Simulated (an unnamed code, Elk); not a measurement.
**Core levels of NaBi**

```yaml
crystal:
  lattice:
    - [3.40520, 0.00000, 0.00000]
    - [0.00000, 3.40520, 0.00000]
    - [0.00000, 0.00000, 4.86714]
  atoms:
    - { symbol: Na, position: [0.50000, 0.50000, 0.50000] }
    - { symbol: Bi, position: [0.00000, 0.00000, 0.00000] }
```

Atom numbers follow the list: Na1, Bi2.

Conventional cell: a = 3.405 Å, b = 3.405 Å, c = 4.867 Å, α = 90.00°, β = 90.00°, γ = 90.00°. Around Na (atom 1) lie 4 Na at 3.41 Å and 8 Bi at 3.42 Å. Around Bi (atom 2) lie 4 Bi at 3.41 Å and 8 Na at 3.42 Å.

The cell is the one relaxed in the Materials Project (mp-22924), not relaxed further here; entries there can be hypothetical.

These are results of DFT, PBE, all-electron APW+lo, Dirac cores, scalar-relativistic bands in Elk 11.2.3 with local patches, not measurements.

Numerical set-up: a Γ-centred 10×10×7 k mesh, Fermi–Dirac smearing of 0.0816 eV, R·Kmax = 8 on the mean sphere radius, lmax = 10, no spin polarisation; Elk's stock basis has no local orbital for empty d or f shells, so empty levels can lie too high; the unnamed code's LAPW agrees with Elk's plain run of this crystal in finding no gap (where the two part, Elk's levels and gaps are left out).

Levels are Kohn–Sham eigenvalues in eV below the Fermi level. Cores are solved by the Dirac equation on point nuclei, without Breit or QED terms; the bands are scalar-relativistic. These are initial-state values: measured binding energies are usually larger (except deep s levels of the heaviest atoms), while splittings and shifts carry over better.

Na1 (sphere radius 2.20 bohr, 10.05 e inside): 1s 1029.26

Question: List the core levels of Bi2.

Answer: 1s 90518.3, 2s 16244.9, 2p1/2 15605.1, 2p3/2 13284.8, 3s 3917.2, 3p1/2 3628.7, 3p3/2 3109.2, 3d3/2 2637.6, 3d5/2 2527.5, 4s 895.45, 4p1/2 770.07, 4p3/2 642.04, 4d3/2 438.49, 4d5/2 414.60, 4f5/2 150.47, 4f7/2 144.98, 5s 152.60, 5p1/2 109.18, 5p3/2 84.54.

Shifts from these values (positive: deeper below the Fermi level) under changes of the run:

```
               change  Na1 1s (eV)  Bi2 1s (eV)  Bi2 5p3/2 (eV)
    functional revPBE        +0.39        +2.09           +0.03
volume scaled by 1.05        +0.01        -0.01           -0.02
volume scaled by 0.95         0.00        +0.01           +0.03
```

Wall times with 2 atoms in the input: unnamed code, 25 s, on one thread of Arm Neoverse V1 (where recorded). Some hosts were shared with other jobs. The unnamed code was a development build.
